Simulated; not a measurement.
# TiPd under changes of volume

One of the cells (15.476 Å³/atom); the others are scaled copies at fixed shape and fractional positions:

```
CELL_PARAMETERS angstrom
2.78078 0.00000 0.00000
0.00000 4.55759 0.00000
-0.25839 0.00000 4.88431
ATOMIC_POSITIONS crystal
Pd 0.51180 0.25000 0.18446
Pd 0.48820 0.75000 0.81554
Ti 0.95479 0.25000 0.70033
Ti 0.04521 0.75000 0.29967
```

The cell comes from a database or a generator and needn't be the stable form of this composition.

```yaml
Program: an electronic-structure code
Functional: PBEsol
Potentials_or_basis: all-electron LAPW, scalar-relativistic
Cutoff: 265 eV (chosen from the basis error)
Basis_error_allowed: 0.001 eV/atom
k_mesh: 10 × 6 × 6
Occupations: fermi-dirac, width 0.05 eV
Spin: no spin polarisation
```

```tsv
volume (Å³/atom)	energy over the lowest point (meV/atom)	pressure (GPa)	largest force (eV/Å)
14.547	11.93	7.3	0.192
14.856	2.13	3.1	0.121
15.166	0.00	-0.7	0.057
15.476	4.71	-4.0	0.009
15.785	15.53	-7.0	0.054
16.095	?	?	?
16.404	52.89	-12.0	0.144
```

Task: What does the run at 16.095 Å³/atom give?

Result: Energy over the lowest point 31.79 meV/atom; pressure -9.7 GPa; largest force 0.102 eV/Å.

Worked out: A Birch-Murnaghan fit of order 3 (a polynomial in V^(-2/3)) to the other rows has its minimum at 15.10 Å³/atom with B0 = V·E''(V) = 177 GPa and B' = 4.6 at fixed shape and positions, which overstates the stiffness. It gives 31.81 meV/atom at 16.095 Å³/atom, against the run's 31.79, and -dE/dV = -9.7 GPa, against -9.7.

Energies are extrapolated to zero smearing.

Time and hardware: 7 timed runs behind this (PBEsol single point; inputs of 4 atoms) took 57 to 61 s of wall time each (median 58 s), on 2 threads of Arm Neoverse V2. Launch command: `dft run input.yaml --threads 2 --pin off --max-ram 8192MiB --backend cpu --events-out ev --progress --plain --runs-dir out`. The hosts were shared, and the program was a development build.
